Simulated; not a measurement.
**LiNbO3 (R-3), random displacements**

Theory: DFT r2SCAN, scalar-relativistic, plane waves, PAW. The runs took a 500 eV cutoff, a Γ-centred 6×6×6 mesh and Gaussian smearing (0.05 eV). No spin polarisation. Energies are free energies at this smearing, counted from the undisturbed cell; pressure is positive in compression.

The undisturbed cell (relaxed at this level; this form isn't the usual structure):

```
Li Nb O
1.0
     2.60451    1.50371    4.73865
    -2.60451    1.50371    4.73865
     0.00000   -3.00742    4.73865
Li Nb O
2 2 6
Direct
  0.35668 0.35668 0.35668
  0.64332 0.64332 0.64332
  0.14378 0.14378 0.14378
  0.85622 0.85622 0.85622
  0.56169 0.95604 0.21559
  0.21559 0.56169 0.95604
  0.95604 0.21559 0.56169
  0.43831 0.04396 0.78441
  0.78441 0.43831 0.04396
  0.04396 0.78441 0.43831
```

After a displacement of all atoms with no net shift and a strain of the cell, the run gives ΔE = 62.0 meV/atom; stress (xx, yy, zz, yz, xz, xy; compression positive) (14.61, 7.74, 9.30, -4.68, 2.85, 8.74) GPa; gap on the mesh 4.30 eV.

| atom | Fx (eV/Å) | Fy | Fz |
| --- | --- | --- | --- |
| Li1 | -0.092 | 0.064 | 0.341 |
| Li2 | 0.115 | -0.049 | 0.007 |
| Nb3 | -1.564 | -1.978 | -0.783 |
| Nb4 | 1.186 | 3.181 | -1.089 |
| O5 | -1.632 | -2.396 | 2.089 |
| O6 | 2.082 | 0.296 | 0.575 |
| O7 | 0.323 | -0.168 | 0.244 |
| O8 | -0.274 | 0.983 | -1.437 |
| O9 | -0.015 | -0.117 | -0.842 |
| O10 | -0.130 | 0.182 | 0.896 |

Question: Which displacements (Å, in the unstrained cell) and strain were applied?

Answer:
| atom | ux | uy | uz |
| --- | --- | --- | --- |
| Li1 | -0.04 | 0.03 | -0.12 |
| Li2 | -0.01 | 0.04 | 0.03 |
| Nb3 | 0.02 | -0.02 | 0.03 |
| Nb4 | 0.03 | -0.03 | -0.01 |
| O5 | -0.02 | 0.07 | 0.00 |
| O6 | -0.07 | -0.06 | 0.06 |
| O7 | -0.03 | -0.02 | -0.01 |
| O8 | 0.10 | -0.05 | 0.03 |
| O9 | -0.01 | -0.02 | 0.08 |
| O10 | 0.03 | 0.05 | -0.10 |
Strain (Voigt, engineering shear): (-0.0194, 0.0014, -0.0102, 0.0046, 0.0162, -0.0649).

Cost: 1 run of about 1.1 core-minutes, on AMD EPYC 7R43 (Zen 3) (shared hosts).